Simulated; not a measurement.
**ZrO2: stress in a strained cell**

ZrO2 is deformed so: equal xx and yy strain of +2 %. What stress and forces result, by LAPW, PAW and all-electron datasets made for the crystal?

Method: DFT PBEsol, scalar-relativistic.

### 1 The starting structure

It takes space group P4_2/nmc (No. 137, tetragonal). Conventional cell: a = 3.596 Å, b = 3.596 Å, c = 5.177 Å, α = 90.00°, β = 90.00°, γ = 90.00°. Zr (site symmetry -4m2) is surrounded by 8 O at 2.08 to 2.37 Å. O (site symmetry 2mm) has 4 Zr at 2.08 to 2.37 Å as nearest neighbours.

Structure file:

```xyz
6
Lattice="3.5961 0.0000 0.0000 0.0000 3.5961 0.0000 0.0000 0.0000 5.1770" Properties=species:S:1:pos:R:3 pbc="T T T"
Zr    0.0000    0.0000    0.0000
Zr    1.7980    1.7980    2.5885
O     0.0000    1.7980    1.0509
O     0.0000    1.7980    3.6394
O     1.7980    0.0000    1.5376
O     1.7980    0.0000    4.1261
```

Atoms are numbered in the order of the input: Zr1, Zr2, O3, O4, O5, O6.

### 2 After the deformation

Space group P4_2/nmc before, P4_2/nmc after.

### 3 LAPW, all electrons

input.yaml

```yaml
crystal:
  lattice:
    - [3.668022, 0.0, 0.0]
    - [0.0, 3.668022, 0.0]
    - [0.0, 0.0, 5.177]
  atoms:
    - { symbol: Zr, position: [0.0, 0.0, 0.0] }
    - { symbol: Zr, position: [0.5, 0.5, 0.5] }
    - { symbol: O, position: [0.0, 0.5, 0.203] }
    - { symbol: O, position: [0.0, 0.5, 0.703] }
    - { symbol: O, position: [0.5, 0.0, 0.297] }
    - { symbol: O, position: [0.5, 0.0, 0.797] }
kpoints:
  mp_grid: { grid: [6, 6, 4] }
  band_path:
    path:
      - [0.0, 0.0, 0.0]
      - [0.0, 0.5, 0.0]
      - [0.5, 0.5, 0.0]
      - [0.0, 0.0, 0.0]
      - [0.0, 0.0, 0.5]
      - [0.0, 0.5, 0.5]
      - [0.5, 0.5, 0.5]
      - [0.0, 0.0, 0.5]
      - [0.0, 0.5, 0.0]
    npoints: 5
scf:
  occupations: { method: fermi_dirac, width: 0.01 }
hamiltonian:
  xc: pbesol
  pseudopotentials: { kind: all_electron, lapw: { basis_error: 0.0005 } }
output:
  forces: true
  stress: true
  eigenvalues: true
```

On the command line:

```sh
$ dft run input.yaml --threads 2 --pin off --max-ram 8192MiB --backend cpu --events-out ev --progress --plain --runs-dir out
```

Standard output, shortened:

```text
LAPW: plane waves up to 9.809 Å⁻¹, error target 5.0e-4 eV per atom; small_component_spin mean_spin; O in spheres of 0.996 Å, 8 of its electrons in bands, Dirac shells []; Zr in spheres of 1.118 Å, 30 of its electrons in bands, Dirac shells []
[...]
Pseudopotentials: kind: all_electron
Pseudopotential: Zr, LAPW, valence charge 30, Koelling and Harmon's equation, gaussian nucleus
Pseudopotential: O, LAPW, valence charge 8, Koelling and Harmon's equation, gaussian nucleus
Functional definition: PBEsol
[...]
Crystal: 6 atoms, lattice volume = 69.653 Å³
Basis set: ecut = 366.56934955660444 eV, 1093 PW (Γ), exchange–correlation at level 2
Bands: 56, of which v1, the nominal top of the filled ones, is band 46 counted from 1 (45 counted from 0)
Symmetry: 16 space group operations
Space group: P42/nmc (ITA 137), of the structure as read, at distance tolerance 4.1e-5 Å
k-points: 30 of 144
[...]
SCF iter   1: F=—  HF=-203929.513702 eV  |F-HF|=—  |Δ(HF+E_count)|=         —  Δρ=1.30e-1  dr2=1.42e1  ethr=1.55e-2  ⟨swp⟩=2.0  Hψ=10639  notcnv=0
[...]
the basis was enlarged: its passes take 599.7 KiB over the memory plan, 2 of 2 planned eigensolver slots
[...]
SCF iter  10: F=-203921.641822 eV  HF=-203921.641822 eV  |F-HF|=6.69e-10  |Δ(HF+E_count)|=   1.29e-7  Δρ=1.15e-6  dr2=8.33e-10  ethr=4.89e-10  ⟨swp⟩=2.6  Hψ=4830  notcnv=0
[...]
NSCF: frozen V_eff on 41 k-points
SCF converged after 10 iterations
Free energy (F): -203921.641822 eV
[...]
E sigma→0 (E₀):  -203921.641822 eV
Fermi energy:    13.723265 eV
[...]
--- Forces (eV/Å), atoms counted from 1 ---
  atom   1  Zr     0.00000000     0.00000000    -0.00000000
  atom   2  Zr     0.00000000     0.00000000    -0.00000000
  atom   3  O      0.00000000     0.00000000    -0.17285846
  atom   4  O      0.00000000     0.00000000    -0.17285846
  atom   5  O      0.00000000     0.00000000     0.17285846
  atom   6  O      0.00000000     0.00000000     0.17285846
[...]
--- Stress (GPa, compression-positive) ---
      -13.802210       0.000000       0.000000
        0.000000     -13.802210       0.000000
        0.000000       0.000000      -5.372430
  P = ⅓ Tr σ = -10.9923 GPa (-109.923 kbar)
--- Band table (eV; the first three rows and the last of 30) ---
[...]
```

Run time: 18 s. Hardware: 2 threads of Intel Xeon 6975P-C (Granite Rapids), shared host; peak memory 0.6 GiB.

In short: pressure -10.99 GPa; gap 3.61 eV, indirect from M–Γ to Γ; largest force 0.173 eV/Å.

### 4 Frozen-core PAW

input.yaml

```yaml
crystal:
  lattice:
    - [3.668022, 0.0, 0.0]
    - [0.0, 3.668022, 0.0]
    - [0.0, 0.0, 5.177]
  atoms:
    - { symbol: Zr, position: [0.0, 0.0, 0.0] }
    - { symbol: Zr, position: [0.5, 0.5, 0.5] }
    - { symbol: O, position: [0.0, 0.5, 0.203] }
    - { symbol: O, position: [0.0, 0.5, 0.703] }
    - { symbol: O, position: [0.5, 0.0, 0.297] }
    - { symbol: O, position: [0.5, 0.0, 0.797] }
kpoints:
  mp_grid: { grid: [6, 6, 4] }
scf:
  occupations: { method: fermi_dirac, width: 0.01 }
hamiltonian:
  xc: pbesol
  pseudopotentials: { kind: paw }
output:
  forces: true
  stress: true
  eigenvalues: true
  efg: { contact_densities: true }
```

On the command line:

```sh
$ dft run input.yaml --threads 2 --pin off --max-ram 8192MiB --backend cpu --events-out ev --progress --plain --runs-dir out
```

Standard output:

```text
Zr: output.efg is read without spin–orbit coupling, which moves field gradients at and beside such atoms by some per cent and up to a factor of two; PAW files take it under magnetization.noncollinear and magnetization.spin_orbit
Engine: dft
Pseudopotentials: kind: paw
Pseudopotential: Zr, paw, valence charge 12, recommended cutoff 420 eV (normal)
Pseudopotential: O, paw, valence charge 6, recommended cutoff 420 eV (normal)
[... 1 set-up line as earlier in the session ...]
  exchange = pbesol_x
  correlation = pbesol_c
Crystal: 6 atoms, lattice volume = 69.653 Å³
Basis set: ecut = 420 eV, 1377 PW (Γ), exchange–correlation on 50×50×72 points (8 copies of the dense FFT grid, shifted against one another)
Bands: 30, of which v1, the nominal top of the filled ones, is band 24 counted from 1 (23 counted from 0)
[... 2 set-up lines as earlier in the session ...]
k-points: 30 of 144
Non-local potential: Zr, projectors of the file, l = 0: 3, l = 1: 2, l = 2: 2, l = 3: 2
Non-local potential: O, projectors of the file, l = 0: 2, l = 1: 2, l = 2: 1
PAW form: soft (Blöchl's): semilocal exchange-correlation on the pseudo side does not see the compensation charge
PAW frozen core: Zr, regenerated for the run's functional, and the local potential with it (the file was generated under x = pbe(κ = 0.804, μ = 0.2195149727645171), c = pbe(β = 0.06672455060314922))
PAW frozen core: O, regenerated for the run's functional, and the local potential with it (the file was generated under x = pbe(κ = 0.804, μ = 0.2195149727645171), c = pbe(β = 0.06672455060314922))
PAW one-centre angular grid: Zr, 590 points (default); XC on 64 Gauss nodes
PAW one-centre angular grid: O, 110 points (default); XC on 64 Gauss nodes
Initial density: superposition of atomic densities (neutral atoms: chi_scale 0, normalization atom), corrected by the library's trained network
Initial wavefunctions: pseudopotential atomic-orbital guess
Functional: x = pbesol(κ = 0.804, μ = 0.12345679012345678), c = pbesol(β = 0.046)
SCF iter   1: F=—  HF=-10511.285913 eV  |F-HF|=—  |Δ(HF+E_count)|=         —  Δρ=1.78e-2  dr2=1.83e-1  ethr=1.77e-3  ⟨swp⟩=5.6  Hψ=3699  notcnv=0
preconditioner: auto → Resta (q_TF=auto, 2.564 Å⁻¹)  ε∞=4.3  [insulator: Δε(μ)=3.401 eV  Ē_g=16.327 eV  σ=0.010 eV  W_gap=1.00  n_scr=20 (ndim 8)  ℏωp=29.5 eV  f_vac=0.023  D(μ)=0.00/eV (n_scr^D=0)  ε∞_Penn≈4.3]
SCF iter   2: F=—  HF=-10511.244218 eV  |F-HF|=—  |Δ(HF+E_count)|=   4.17e-2  Δρ=4.93e-3  dr2=1.14e-2  ethr=3.81e-4  ⟨swp⟩=2.0  Hψ=1593  notcnv=0  defer=60
SCF iter   3: F=—  HF=-10511.241907 eV  |F-HF|=—  |Δ(HF+E_count)|=   2.31e-3  Δρ=1.77e-3  dr2=1.48e-3  ethr=2.38e-5  ⟨swp⟩=2.0  Hψ=1318  notcnv=0
automatic band count: iteration 3 solves 28 bands in place of 30: the levels show a gap, and the empty bands left out lie too high to hold charge; the band table lists the bands solved (type scf.n_extra_bands for more)
SCF iter   4: F=—  HF=-10511.241793 eV  |F-HF|=—  |Δ(HF+E_count)|=   1.14e-4  Δρ=2.71e-4  dr2=6.59e-5  ethr=3.09e-6  ⟨swp⟩=2.0  Hψ=1620  notcnv=0
SCF iter   5: F=—  HF=-10511.241829 eV  |F-HF|=—  |Δ(HF+E_count)|=   3.67e-5  Δρ=7.31e-5  dr2=3.71e-6  ethr=1.37e-7  ⟨swp⟩=2.0  Hψ=1236  notcnv=0
SCF iter   6: F=—  HF=-10511.241831 eV  |F-HF|=—  |Δ(HF+E_count)|=   1.73e-6  Δρ=1.27e-5  dr2=1.09e-7  ethr=7.73e-9  ⟨swp⟩=2.0  Hψ=1166  notcnv=0
SCF iter   7: F=-10511.241831 eV  HF=-10511.241831 eV  |F-HF|=1.47e-9  |Δ(HF+E_count)|=   1.54e-7  Δρ=3.10e-6  dr2=4.05e-9  ethr=2.08e-10  ⟨swp⟩=4.0  Hψ=3043  notcnv=0
SCF 1 converged in 7 iterations: F = -10511.241831 eV  dr2 = 4.05e-9
SCF converged after 7 iterations
Free energy (F): -10511.241831 eV
Harris-Foulkes:  -10511.241831 eV  (|F-HF|=1.47e-9)
Internal energy: -10511.241831 eV  (E = F + TS)
E sigma→0 (E₀):  -10511.241831 eV
Fermi energy:    12.504030 eV
--- Per-component energies (eV) ---
  E_band       = -170.660477
  E_kinetic    = 1364.870015
  E_local      = -2382.532541  (includes V_loc(G=0)·N_el)
  E_nonlocal   = 347.104994
  E_hartree    = 779.792643
  E_xc         = -615.015129
  E_vxc        = -758.163543  (∫ρ·V_xc dr)
  E_paw        = -6406.246545  (= ΣΔE_a)
  E_vpaw       = -301.535456  (= ΣTr[D̂ρ^β])
  E_aug_tail   = 0.009918  (compensation charges beyond the density's cutoff)
  E_ewald      = -3599.697779
  E_core_change = 0.472593  (= ΣΔE_core)
  E_smearing   = -0.000000  (= −TS)
  E_closure    = 0.000000  (closes the sum)
  Σ components = -10511.241831   (vs F -10511.241831, Δ=0.00e0)
--- Forces (eV/Å), atoms counted from 1 ---
  atom   1  Zr     0.00000000     0.00000000     0.00000000
  atom   2  Zr     0.00000000     0.00000000     0.00000000
  atom   3  O      0.00000000     0.00000000    -0.17050681
  atom   4  O      0.00000000     0.00000000    -0.17050681
  atom   5  O      0.00000000     0.00000000     0.17050681
  atom   6  O      0.00000000     0.00000000     0.17050681
  max |Σ_I F_I| component: 2.78e-17 eV/Å
--- Stress (GPa, compression-positive) ---
      -13.782876       0.000000       0.000000
        0.000000     -13.782876       0.000000
        0.000000       0.000000      -5.368923
  P = ⅓ Tr σ = -10.9782 GPa (-109.782 kbar)
--- PAW observables at the nuclei: V_zz in 10²¹ V/m², potentials from the cell's mean, atoms counted from 1 ---
  atom   1  Zr V_zz =    +5.325934   η = 0.0000   by run symmetry: allowed
            electrostatic potential = -5925.313035 V   contact ρ = 489718.948530 e/Å³
  atom   2  Zr V_zz =    +5.325934   η = 0.0000   by run symmetry: allowed
            electrostatic potential = -5925.313035 V   contact ρ = 489718.948530 e/Å³
  atom   3  O  V_zz =    +1.094327   η = 0.6248   by run symmetry: allowed
            electrostatic potential = -627.429351 V   contact ρ = 2143.344754 e/Å³
  atom   4  O  V_zz =    +1.094327   η = 0.6248   by run symmetry: allowed
            electrostatic potential = -627.429351 V   contact ρ = 2143.344754 e/Å³
  atom   5  O  V_zz =    +1.094327   η = 0.6248   by run symmetry: allowed
            electrostatic potential = -627.429351 V   contact ρ = 2143.344754 e/Å³
  atom   6  O  V_zz =    +1.094327   η = 0.6248   by run symmetry: allowed
            electrostatic potential = -627.429351 V   contact ρ = 2143.344754 e/Å³
--- Band table (eV; the first three rows and the last of 30) ---
  k-point 0: bands = ["-36.9329", "-36.8852", "-15.4211", "-14.9618", "-14.9618", "-14.8522", "-14.8199", "-14.8199", "-6.7990", "-5.6383", "-4.9856", "-4.6382", "5.6582", "6.0471", "6.2011", "6.2011", "8.1150", "8.1150", "9.2936", "9.2936", "10.2126", "10.4070", "10.4070", "10.6095", "14.3036", "14.8613", "15.4590", "15.5771"]
  k-point 1: bands = ["-36.9259", "-36.8922", "-15.3465", "-14.9456", "-14.9413", "-14.9413", "-14.8408", "-14.8408", "-6.5515", "-5.5078", "-5.2821", "-4.7994", "6.1818", "6.3603", "6.3603", "6.6065", "7.5778", "7.5778", "9.2807", "9.7236", "9.7236", "9.7383", "10.4557", "10.4557", "14.4628", "15.0974", "15.3566", "15.5170"]
  k-point 2: bands = ["-36.9091", "-36.9091", "-15.1554", "-15.1554", "-14.8946", "-14.8946", "-14.8879", "-14.8879", "-5.9384", "-5.9384", "-5.1707", "-5.1707", "6.7471", "6.7471", "6.9455", "6.9455", "7.5637", "7.5637", "8.0414", "8.0414", "10.0223", "10.0223", "10.5043", "10.5043", "14.8799", "14.8799", "15.4942", "15.4942"]
  k-point 29: bands = ["-36.8831", "-36.8831", "-15.2482", "-15.2482", "-15.2482", "-15.2482", "-14.9839", "-14.9839", "-5.1272", "-5.1272", "-5.1272", "-5.1272", "6.4276", "6.4276", "6.7439", "6.7439", "8.8294", "8.8294", "8.8294", "8.8294", "9.1347", "9.1347", "10.4743", "10.4743", "15.4034", "15.4034", "15.9445", "15.9445"]
```

Wall time 1.9 s (2 threads of Intel Xeon 6975P-C (Granite Rapids), shared host); peak memory 0.42 GiB.

Result: pressure -10.98 GPa; gap on the k mesh 3.62 eV; largest force 0.171 eV/Å; Vzz Zr1 5.33 (η = 0.00), O3 1.09 (η = 0.62) (10²¹ V/m²).

[end of part 1 of 2]
